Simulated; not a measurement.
# WO3: a relaxation, part 2 of 3

The task: find the equilibrium cell of WO3.

DFT PBE, scalar-relativistic, plane waves, PAW. Earlier steps stand in the parts before.

### Step 3. A loose first relaxation

The input, input.yaml:

```yaml
crystal:
  lattice:
    - [5.2885, 0.0, 0.0]
    - [0.0, 5.2885, 0.0]
    - [0.0, 0.0, 7.8626]
  atoms:
    - { symbol: W, position: [0.5, 0.0, 0.2832] }
    - { symbol: W, position: [0.0, 0.5, 0.2168] }
    - { symbol: W, position: [0.0, 0.5, 0.7168] }
    - { symbol: W, position: [0.5, 0.0, 0.7832] }
    - { symbol: O, position: [0.2251, 0.7749, 0.25] }
    - { symbol: O, position: [0.7251, 0.7251, 0.25] }
    - { symbol: O, position: [0.7749, 0.2251, 0.25] }
    - { symbol: O, position: [0.2749, 0.2749, 0.25] }
    - { symbol: O, position: [0.2749, 0.7251, 0.75] }
    - { symbol: O, position: [0.7749, 0.7749, 0.75] }
    - { symbol: O, position: [0.7251, 0.2749, 0.75] }
    - { symbol: O, position: [0.2251, 0.2251, 0.75] }
    - { symbol: O, position: [0.5, 0.0, 0.003] }
    - { symbol: O, position: [0.0, 0.5, 0.497] }
    - { symbol: O, position: [0.0, 0.5, 0.997] }
    - { symbol: O, position: [0.5, 0.0, 0.503] }
basis:
  ecutwfc: 420
kpoints:
  mp_grid: { grid: [4, 4, 4] }
hamiltonian:
  xc: pbe
scf:
  occupations: { method: gaussian, width: 0.1 }
output:
  forces: true
  stress: true
  eigenvalues: true
relax:
  adjacent_minimum: "off"
  f_tol: 0.05
  max_steps: 80
  cell: { stress_tol: 0.5 }
```

Run with:

```bash
$ dft run input.yaml --threads 4 --pin off --max-ram 9216MiB --backend cpu --events-out ev --progress --plain --runs-dir out
```

Standard output:

```text
Warning: RAYON_NUM_THREADS=4 ignored (pool sized by the plan → 4); use --threads N
Engine: dft, x86_64-unknown-linux-gnu
Pseudopotentials: kind: paw
Pseudopotential: W, paw, valence charge 14, recommended cutoff 420 eV (normal), W.paw
Pseudopotential: O, paw, valence charge 6, recommended cutoff 420 eV (normal), O.paw
Functional definition: PBE
  parameter kappa = 0.804
  parameter beta = 0.06672455060314922
  exchange = pbe_x(kappa = kappa, mu = beta*pi^2/3)
  correlation = pbe_c(beta = beta)
Crystal: 16 atoms, lattice volume = 219.903 Å³
Basis set: ecut = 420 eV, 4291 PW (Γ), exchange–correlation on 72×72×108 points (8 copies of the dense FFT grid, shifted against one another)
Bands: 80, of which v1, the nominal top of the filled ones, is band 64 counted from 1 (63 counted from 0)
Symmetry: 16 space group operations
Space group: P4/ncc (ITA 130), of the structure as read, at distance tolerance 6.0e-5 Å
k-points: 18 of 64
Non-local potential: W, projectors of the file, l = 0: 3, l = 1: 2, l = 2: 2, l = 3: 1
Non-local potential: O, projectors of the file, l = 0: 2, l = 1: 2, l = 2: 1
PAW form: soft (Blöchl's): semilocal exchange-correlation on the pseudo side does not see the compensation charge
PAW one-centre angular grid: W, 590 points (default); XC on 64 Gauss nodes
PAW one-centre angular grid: O, 110 points (default); XC on 64 Gauss nodes
Initial density: superposition of atomic densities (neutral atoms: chi_scale 0, normalization atom), corrected by the library's trained network
Initial wavefunctions: pseudopotential atomic-orbital guess
Functional: x = pbe(κ = 0.804, μ = 0.2195149727645171), c = pbe(β = 0.06672455060314922)
SCF iter   1: F=—  HF=-48353.380708 eV  |F-HF|=—  |Δ(HF+E_count)|=         —  Δρ=2.84e-3  dr2=9.25e-3  ethr=1.77e-3  ⟨swp⟩=5.9  Hψ=5502  notcnv=0  defer=13
preconditioner: auto → Resta (q_TF=auto, 2.493 Å⁻¹)  ε∞=5.5  [insulator: Δε(μ)=0.850 eV  Ē_g=11.504 eV  σ=0.100 eV  W_gap=1.00  n_scr=50 (ndim 8)  ℏωp=24.5 eV  f_vac=0.188  D(μ)=0.00/eV (n_scr^D=0)  ε∞_Penn≈5.5]
SCF iter   2: F=—  HF=-48353.381378 eV  |F-HF|=—  |Δ(HF+E_count)|=   6.70e-4  Δρ=1.62e-3  dr2=2.69e-3  ethr=7.22e-6  ⟨swp⟩=2.0  Hψ=2749  notcnv=0  defer=16
SCF iter   3: F=—  HF=-48353.382199 eV  |F-HF|=—  |Δ(HF+E_count)|=   8.21e-4  Δρ=7.63e-4  dr2=1.19e-3  ethr=2.10e-6  ⟨swp⟩=2.0  Hψ=2069  notcnv=0  defer=16
SCF iter   4: F=—  HF=-48353.382149 eV  |F-HF|=—  |Δ(HF+E_count)|=   5.02e-5  Δρ=1.35e-4  dr2=3.52e-5  ethr=9.32e-7  ⟨swp⟩=2.0  Hψ=2025  notcnv=0  defer=16
SCF iter   5: F=—  HF=-48353.383172 eV  |F-HF|=—  |Δ(HF+E_count)|=   1.02e-3  Δρ=4.65e-5  dr2=5.86e-6  ethr=2.75e-8  ⟨swp⟩=2.1  Hψ=2314  notcnv=0  defer=16
SCF iter   6: F=—  HF=-48353.383175 eV  |F-HF|=—  |Δ(HF+E_count)|=   3.26e-6  Δρ=3.15e-5  dr2=1.69e-6  ethr=4.58e-9  ⟨swp⟩=2.0  Hψ=2011  notcnv=0  defer=16
SCF iter   7: F=—  HF=-48353.383176 eV  |F-HF|=—  |Δ(HF+E_count)|=   3.89e-7  Δρ=2.25e-5  dr2=1.11e-6  ethr=1.32e-9  ⟨swp⟩=2.0  Hψ=2125  notcnv=0  defer=16
SCF iter   8: F=—  HF=-48353.383175 eV  |F-HF|=—  |Δ(HF+E_count)|=   6.77e-8  Δρ=8.83e-6  dr2=1.82e-7  ethr=8.67e-10  ⟨swp⟩=2.0  Hψ=1881  notcnv=0  defer=16
SCF iter   9: F=-48353.383175 eV  HF=-48353.383175 eV  |F-HF|=5.62e-9  |Δ(HF+E_count)|=  3.20e-10  Δρ=2.16e-6  dr2=9.69e-9  ethr=7.81e-11  ⟨swp⟩=10.2  Hψ=5794  notcnv=0
SCF 1 converged in 9 iterations: F = -48353.383175 eV  dr2 = 9.69e-9
relax step   1: F+E_penalty+E_count = -48353.38317547 eV  Δ(F+E_penalty+E_count) = +0.000e0 eV  max|allowed force component| = 1.127e0 eV/Å  Δτ_max = 0.0000 Å  P = +6.975 GPa  Ω = 219.903 Å³  (9 SCF iters, dr2 threshold 1.00e-7 eV, accepted)
Crystal: 16 atoms, lattice volume = 226.876 Å³
Basis set: ecut = 420 eV, 4411 PW (Γ), exchange–correlation on 72×72×108 points (8 copies of the dense FFT grid, shifted against one another)
Initial density: handed on by an earlier stage of this run
Initial wavefunctions: those handed on with the density
iter 1 solved again at ethr=6.87e-5 eV; its pass at ethr=3.10e-3 eV (dr2=8.79e-2 eV) is discarded
SCF iter   1: F=—  HF=-48353.536628 eV  |F-HF|=—  |Δ(HF+E_count)|=         —  Δρ=7.19e-3  dr2=9.16e-2  ethr=6.87e-5  ⟨swp⟩=1.6  Hψ=6477  notcnv=0
preconditioner: auto → Resta (q_TF=auto, 2.480 Å⁻¹)  ε∞=5.7  [insulator: Δε(μ)=0.753 eV  Ē_g=11.192 eV  σ=0.100 eV  W_gap=1.00  n_scr=50 (ndim 8)  ℏωp=24.2 eV  f_vac=0.205  D(μ)=0.00/eV (n_scr^D=0)  ε∞_Penn≈5.7]
SCF iter   2: F=—  HF=-48353.514831 eV  |F-HF|=—  |Δ(HF+E_count)|=   2.18e-2  Δρ=2.71e-3  dr2=2.06e-2  ethr=6.87e-5  ⟨swp⟩=2.0  Hψ=2320  notcnv=0
SCF iter   3: F=—  HF=-48353.511039 eV  |F-HF|=—  |Δ(HF+E_count)|=   3.79e-3  Δρ=1.37e-3  dr2=5.11e-3  ethr=1.61e-5  ⟨swp⟩=2.0  Hψ=1576  notcnv=0
SCF iter   4: F=—  HF=-48353.510028 eV  |F-HF|=—  |Δ(HF+E_count)|=   1.01e-3  Δρ=6.69e-4  dr2=1.58e-3  ethr=3.99e-6  ⟨swp⟩=2.5  Hψ=2155  notcnv=0
SCF iter   5: F=—  HF=-48353.510780 eV  |F-HF|=—  |Δ(HF+E_count)|=   7.52e-4  Δρ=3.94e-4  dr2=3.81e-4  ethr=1.24e-6  ⟨swp⟩=2.0  Hψ=2154  notcnv=0
SCF iter   6: F=—  HF=-48353.510713 eV  |F-HF|=—  |Δ(HF+E_count)|=   6.67e-5  Δρ=7.71e-5  dr2=1.98e-5  ethr=2.98e-7  ⟨swp⟩=2.1  Hψ=2172  notcnv=0
SCF iter   7: F=-48353.510721 eV  HF=-48353.510720 eV  |F-HF|=8.66e-7  |Δ(HF+E_count)|=   6.45e-6  Δρ=1.54e-5  dr2=6.15e-7  ethr=1.25e-9  ⟨swp⟩=6.0  Hψ=6448  notcnv=0
the search or the solves at the SCF's close seem to have found levels that the self-consistency loop had missed (the run counts 1). By its estimate they hold under 1e-12 electrons; where the run keeps them, the occupations were computed again with them
SCF 2 converged in 7 iterations: F = -48353.510721 eV  dr2 = 6.15e-7
relax step   2: F+E_penalty+E_count = -48353.51072059 eV  Δ(F+E_penalty+E_count) = -1.275e-1 eV  max|allowed force component| = 1.650e-2 eV/Å  Δτ_max = 0.0014 Å  P = -0.524 GPa  Ω = 226.876 Å³  energy of the carried Pulay correction = -2.782e-2 eV  (7 SCF iters, dr2 threshold 1.60e-6 eV, accepted)
Crystal: 16 atoms, lattice volume = 226.331 Å³
Basis set: ecut = 420 eV, 4387 PW (Γ), exchange–correlation on 72×72×108 points (8 copies of the dense FFT grid, shifted against one another)
iter 1 solved again at ethr=7.67e-7 eV; its pass at ethr=3.10e-3 eV (dr2=9.82e-4 eV) is discarded
SCF iter   1: F=—  HF=-48353.514154 eV  |F-HF|=—  |Δ(HF+E_count)|=         —  Δρ=7.59e-4  dr2=8.54e-4  ethr=7.67e-7  ⟨swp⟩=2.0  Hψ=5954  notcnv=0
preconditioner: auto → Resta (q_TF=auto, 2.481 Å⁻¹)  ε∞=5.6  [insulator: Δε(μ)=0.814 eV  Ē_g=11.236 eV  σ=0.100 eV  W_gap=1.00  n_scr=50 (ndim 8)  ℏωp=24.2 eV  f_vac=0.198  D(μ)=0.00/eV (n_scr^D=0)  ε∞_Penn≈5.6]
SCF iter   2: F=—  HF=-48353.514724 eV  |F-HF|=—  |Δ(HF+E_count)|=   5.71e-4  Δρ=3.48e-4  dr2=1.75e-4  ethr=6.68e-7  ⟨swp⟩=2.0  Hψ=2277  notcnv=0
SCF iter   3: F=—  HF=-48353.514704 eV  |F-HF|=—  |Δ(HF+E_count)|=   2.09e-5  Δρ=1.88e-4  dr2=5.03e-5  ethr=1.37e-7  ⟨swp⟩=2.0  Hψ=1610  notcnv=0
SCF iter   4: F=—  HF=-48353.514701 eV  |F-HF|=—  |Δ(HF+E_count)|=   2.44e-6  Δρ=9.42e-5  dr2=1.41e-5  ethr=3.93e-8  ⟨swp⟩=1.1  Hψ=1485  notcnv=0
SCF iter   5: F=—  HF=-48353.514700 eV  |F-HF|=—  |Δ(HF+E_count)|=   1.45e-6  Δρ=2.50e-5  dr2=1.82e-6  ethr=1.10e-8  ⟨swp⟩=2.0  Hψ=2088  notcnv=0
SCF iter   6: F=-48353.514700 eV  HF=-48353.514700 eV  |F-HF|=5.32e-8  |Δ(HF+E_count)|=   3.66e-8  Δρ=6.06e-6  dr2=1.67e-7  ethr=1.21e-9  ⟨swp⟩=5.1  Hψ=4867  notcnv=0
SCF 3 converged in 6 iterations: F = -48353.514700 eV  dr2 = 1.67e-7
relax step   3: F+E_penalty+E_count = -48353.51469979 eV  Δ(F+E_penalty+E_count) = -3.979e-3 eV  max|allowed force component| = 2.693e-2 eV/Å  Δτ_max = 0.0033 Å  P = -0.065 GPa  Ω = 226.331 Å³  energy of the carried Pulay correction = -2.568e-2 eV  (6 SCF iters, dr2 threshold 1.55e-6 eV, accepted)
Initial wavefunctions: pseudopotential atomic-orbital guess (no wavefunctions were taken with the density)
iter 1 solved again at ethr=7.94e-8 eV; its pass at ethr=3.10e-3 eV (dr2=1.02e-4 eV) is discarded
SCF iter   1: F=—  HF=-48353.541901 eV  |F-HF|=—  |Δ(HF+E_count)|=         —  Δρ=3.33e-4  dr2=2.82e-5  ethr=7.94e-8  ⟨swp⟩=4.1  Hψ=9652  notcnv=0
preconditioner: auto → Resta (q_TF=auto, 2.481 Å⁻¹)  ε∞=5.6  [insulator: Δε(μ)=0.809 eV  Ē_g=11.234 eV  σ=0.100 eV  W_gap=1.00  n_scr=50 (ndim 8)  ℏωp=24.2 eV  f_vac=0.199  D(μ)=0.00/eV (n_scr^D=0)  ε∞_Penn≈5.6]
SCF iter   2: F=—  HF=-48353.544463 eV  |F-HF|=—  |Δ(HF+E_count)|=   2.56e-3  Δρ=1.64e-4  dr2=9.69e-6  ethr=2.20e-8  ⟨swp⟩=2.0  Hψ=2520  notcnv=0
SCF iter   3: F=—  HF=-48353.545364 eV  |F-HF|=—  |Δ(HF+E_count)|=   9.01e-4  Δρ=7.13e-5  dr2=1.36e-6  ethr=7.57e-9  ⟨swp⟩=2.1  Hψ=2237  notcnv=0
SCF iter   4: F=—  HF=-48353.545517 eV  |F-HF|=—  |Δ(HF+E_count)|=   1.53e-4  Δρ=6.56e-6  dr2=5.01e-8  ethr=1.06e-9  ⟨swp⟩=2.0  Hψ=2304  notcnv=0
SCF iter   5: F=—  HF=-48353.545517 eV  |F-HF|=—  |Δ(HF+E_count)|=   2.16e-7  Δρ=5.49e-6  dr2=5.99e-8  ethr=1.25e-11  ⟨swp⟩=7.3  Hψ=5764  notcnv=0
SCF iter   6: F=-48353.545517 eV  HF=-48353.545517 eV  |F-HF|=4.18e-9  |Δ(HF+E_count)|=   6.90e-9  Δρ=7.74e-7  dr2=2.26e-9  ethr=1.25e-11  ⟨swp⟩=3.0  Hψ=5261  notcnv=0
SCF 4 converged in 6 iterations: F = -48353.545517 eV  dr2 = 2.26e-9
relax step   4: F+E_penalty+E_count = -48353.54551741 eV  Δ(F+E_penalty+E_count) = -3.082e-2 eV  max|allowed force component| = 2.720e-2 eV/Å  Δτ_max = 0.0000 Å  P = +0.168 GPa  Ω = 226.331 Å³  stress off target by 4.16e-1 GPa  SCF on the basis re-selected at this cell (its energy is not comparable with the rows above)  (6 SCF iters)
basis re-selected at this cell: Δ(F+E_penalty+E_count) = -3.082e-2 eV, ΔP = +0.233 GPa vs the last step (what re-selecting the basis moved, of the pressure what is left beyond the Pulay correction that the steps carried, after the strain that the cell walked since its last selection, with what the two solves' SCF thresholds leave and, on support functions, any second-order correction that the steps lacked; it is no measure of the basis error at this ecutwfc). This SCF's stress stands 4.16e-1 GPa from its target on what of the cell is left free (relax.cell.stress_tol is 5.00e-1 GPa) and its largest allowed force component is 2.72e-2 eV/Å (relax.f_tol is 5.00e-2 eV/Å): within both
SCF converged after 6 iterations
Free energy (F): -48353.545517 eV
Harris-Foulkes:  -48353.545517 eV  (|F-HF|=4.18e-9)
Internal energy: -48353.545517 eV  (E = F + TS)
E sigma→0 (E₀):  -48353.545517 eV
Fermi energy:    6.149894 eV
--- Per-component energies (eV) ---
  E_band       = -1433.387334
  E_kinetic    = 3874.222135
  E_local      = -10933.226528  (includes V_loc(G=0)·N_el)
  E_nonlocal   = 566.311520
  E_hartree    = 4022.989667
  E_xc         = -1939.075447
  E_vxc        = -2065.113593  (∫ρ·V_xc dr)
  E_paw        = -36142.005727  (= ΣΔE_a)
  E_vpaw       = -921.586188  (= ΣTr[D̂ρ^β])
  E_aug_tail   = 0.029112  (compensation charges beyond the density's cutoff)
  E_ewald      = -7802.790248
  E_smearing   = -0.000000  (= −TS)
  E_closure    = -0.000000  (closes the sum)
  Σ components = -48353.545517   (vs F -48353.545517, Δ=0.00e0)
--- Forces (eV/Å), atoms counted from 1 ---
  atom   1  W      0.00000000     0.00000000     0.02720199
  atom   2  W      0.00000000     0.00000000    -0.02720199
  atom   3  W      0.00000000     0.00000000    -0.02720199
  atom   4  W      0.00000000    -0.00000000     0.02720199
  atom   5  O      0.00032475    -0.00032475     0.00000000
  atom   6  O      0.00032475     0.00032475     0.00000000
  atom   7  O     -0.00032475     0.00032475     0.00000000
  atom   8  O     -0.00032475    -0.00032475    -0.00000000
  atom   9  O     -0.00032475     0.00032475    -0.00000000
  atom  10  O     -0.00032475    -0.00032475    -0.00000000
  atom  11  O      0.00032475    -0.00032475     0.00000000
  atom  12  O      0.00032475     0.00032475     0.00000000
  atom  13  O      0.00000000     0.00000000    -0.02171755
  atom  14  O      0.00000000     0.00000000     0.02171755
  atom  15  O      0.00000000     0.00000000     0.02171755
  atom  16  O      0.00000000     0.00000000    -0.02171755
  max |Σ_I F_I| component: 4.88e-19 eV/Å
--- Stress (GPa, compression-positive) ---
        0.044232       0.000000       0.000000
        0.000000       0.044232       0.000000
        0.000000       0.000000       0.415787
  P = ⅓ Tr σ = 0.1681 GPa (1.681 kbar)
--- Band table (eV; the first three rows and the last of 18) ---
  k-point 0: bands = ["-68.9003", "-68.9002", "-68.8997", "-68.8996", "-33.2698", "-33.2653", "-33.2315", "-33.2278", "-33.1727", "-33.1727", "-33.1707", "-33.1707", "-33.1033", "-33.1033", "-33.1016", "-33.1016", "-12.5252", "-12.2988", "-11.7539", "-11.7330", "-11.7210", "-11.5810", "-10.8781", "-10.8070", "-10.6035", "-10.6035", "-10.5885", "-10.5885", "-1.1362", "-1.1356", "-0.8771", "-0.8416", "-0.4537", "-0.4026", "0.3650", "0.4342", "0.5281", "0.5281", "1.8229", "1.8229", "2.5166", "2.5166", "2.6321", "2.9977", "2.9977", "3.0805", "3.0805", "3.1712", "3.1712", "3.2634", "3.6500", "4.3071", "4.3133", "4.3133", "4.4908", "4.6663", "4.7860", "4.7860", "4.8067", "4.8067", "5.5177", "5.5177", "5.7428", "5.7450", "6.5534", "6.5581", "7.5517", "7.5517", "9.5777", "9.5777", "10.5751", "10.5967", "10.5991", "10.7474", "10.7474", "11.3300", "11.3300", "11.7481", "11.7484", "12.2786"]
  k-point 1: bands = ["-68.9003", "-68.9002", "-68.8997", "-68.8996", "-33.2643", "-33.2598", "-33.2372", "-33.2333", "-33.1724", "-33.1724", "-33.1710", "-33.1710", "-33.1030", "-33.1030", "-33.1018", "-33.1018", "-12.4789", "-12.3209", "-11.7313", "-11.7228", "-11.6324", "-11.5045", "-11.0128", "-10.9612", "-10.6013", "-10.6013", "-10.5908", "-10.5908", "-1.1363", "-1.1359", "-0.8479", "-0.8415", "-0.1345", "0.1158", "0.3748", "0.4239", "0.6593", "0.6593", "1.5299", "1.5299", "2.0766", "2.5767", "2.5767", "2.6473", "2.9422", "2.9422", "3.1165", "3.1165", "3.2351", "3.2351", "3.7114", "4.1117", "4.4589", "4.4589", "4.5164", "4.6405", "4.7862", "4.7862", "4.8070", "4.8070", "5.3685", "5.3685", "5.7429", "5.7452", "6.5542", "6.5575", "7.8805", "7.8805", "9.3026", "9.3026", "10.5971", "10.5987", "10.7965", "10.7965", "11.2020", "11.2020", "11.2664", "11.7483", "11.7485", "12.5648"]
  k-point 2: bands = ["-68.9002", "-68.9002", "-68.8996", "-68.8996", "-33.2508", "-33.2508", "-33.2466", "-33.2466", "-33.1717", "-33.1717", "-33.1717", "-33.1717", "-33.1024", "-33.1024", "-33.1024", "-33.1024", "-12.3876", "-12.3876", "-11.7270", "-11.7270", "-11.3234", "-11.3234", "-11.2770", "-11.2770", "-10.5960", "-10.5960", "-10.5960", "-10.5960", "-1.1361", "-1.1361", "-0.8416", "-0.8416", "0.3992", "0.3992", "0.8936", "0.8936", "1.0283", "1.0283", "1.0283", "1.0283", "1.2999", "1.2999", "2.7820", "2.7820", "2.7820", "2.7820", "3.1683", "3.1683", "3.1683", "3.1683", "3.8763", "3.8763", "4.5781", "4.5781", "4.7759", "4.7759", "4.7759", "4.7759", "4.9577", "4.9577", "4.9577", "4.9577", "5.7441", "5.7441", "6.5559", "6.5559", "8.6151", "8.6151", "8.6151", "8.6151", "10.5979", "10.5979", "10.9618", "10.9618", "10.9618", "10.9618", "11.7485", "11.7485", "12.3605", "12.3605"]
  k-point 17: bands = ["-68.8999", "-68.8999", "-68.8999", "-68.8999", "-33.2486", "-33.2486", "-33.2486", "-33.2486", "-33.1756", "-33.1756", "-33.1756", "-33.1756", "-33.0990", "-33.0990", "-33.0990", "-33.0990", "-12.0392", "-12.0392", "-12.0392", "-12.0392", "-11.2797", "-11.2797", "-11.2797", "-11.2797", "-10.6510", "-10.6510", "-10.6510", "-10.6510", "-1.0316", "-1.0316", "-1.0316", "-1.0316", "0.9857", "0.9857", "0.9857", "0.9857", "1.1048", "1.1048", "1.1048", "1.1048", "2.4146", "2.4146", "2.4146", "2.4146", "2.8852", "2.8852", "2.8852", "2.8852", "3.4583", "3.4583", "3.4583", "3.4583", "3.8343", "3.8343", "3.8343", "3.8343", "4.2656", "4.2656", "4.2656", "4.2656", "4.9270", "4.9270", "4.9270", "4.9270", "8.6934", "8.6934", "8.6934", "8.6934", "9.7474", "9.7474", "9.7474", "9.7474", "10.9305", "10.9305", "10.9305", "10.9305", "12.2044", "12.2044", "12.2044", "12.2044"]
--- Relaxed structure (3 steps of the walk, 3 accepted, 1 SCFs on fresh bases) ---
  F+E_penalty+E_count = -48353.54551741 eV   max|allowed force component| = 2.720e-2 eV/Å   (the final SCF, on the basis selected at the relaxed cell)
  cell:  # Å, volume = 226.3306 Å³
    - [5.321118762715952, -7.171635217619431e-34, 0.0]
    - [-7.171635217619431e-34, 5.321118762715952, 0.0]
    - [0.0, 0.0, 7.993506021034064]
  atoms:
    - { symbol: W, position: [0.5, -7.496846641681785e-35, 0.28373713189432165] }
    - { symbol: W, position: [2.5626410430309067e-21, 0.5, 0.2162628681056784] }
    - { symbol: W, position: [2.5626410430309616e-21, 0.5, 0.7162628681056784] }
    - { symbol: W, position: [0.5, 1.8450493537497674e-34, 0.7837371318943217] }
    - { symbol: O, position: [0.22515987976407736, 0.7748401202359229, 0.25] }
    - { symbol: O, position: [0.7251598797640774, 0.7251598797640774, 0.25] }
    - { symbol: O, position: [0.7748401202359229, 0.22515987976407736, 0.25] }
    - { symbol: O, position: [0.27484012023592264, 0.27484012023592264, 0.25] }
    - { symbol: O, position: [0.27484012023592264, 0.7251598797640774, 0.75] }
    - { symbol: O, position: [0.7748401202359229, 0.7748401202359229, 0.75] }
    - { symbol: O, position: [0.7251598797640774, 0.27484012023592264, 0.75] }
    - { symbol: O, position: [0.22515987976407736, 0.22515987976407736, 0.75] }
    - { symbol: O, position: [0.5, 6.387256436651085e-35, 0.0032040705587039896] }
    - { symbol: O, position: [2.562641043030855e-21, 0.5, 0.49679592944129614] }
    - { symbol: O, position: [2.562641043030852e-21, 0.5, 0.9967959294412962] }
    - { symbol: O, position: [0.5, -1.0000537360725414e-34, 0.503204070558704] }
```

It took 39 s on 4 threads of Intel Xeon at 2.70GHz, shared host; peak memory 0.86 GiB.

Relaxation path:

```
step  E - E(step 1) (eV/cell)  largest force component (eV/Å)  pressure (GPa)  volume (Å³)
   1                   0.0000                          1.1270            6.98       219.90
   2                  -0.1275                          0.0165           -0.52       226.88
   3                  -0.1315                          0.0269           -0.06       226.33
   4                  -0.1623                          0.0272            0.17       226.33
```

Step 1 is the start. Step 4 repeats the geometry before it on a plane-wave basis chosen anew for that cell, so its energy need not be comparable with the rows above.

|  | before | after | change |
| --- | --- | --- | --- |
| a (Å) | 5.288 | 5.321 | +0.6 % |
| b (Å) | 5.288 | 5.321 | +0.6 % |
| c (Å) | 7.863 | 7.994 | +1.7 % |
| volume (Å³/atom) | 13.74 | 14.15 | +2.9 % |
| shortest distance (Å) | 1.728 | 1.754 | +1.5 % |
| space group (0.01 Å) | P4/ncc | P4/ncc | same |

Forces and stress were held to the start's 16 operations: a distortion of lower symmetry was not tested.

(Continued in part 3 of 3.)
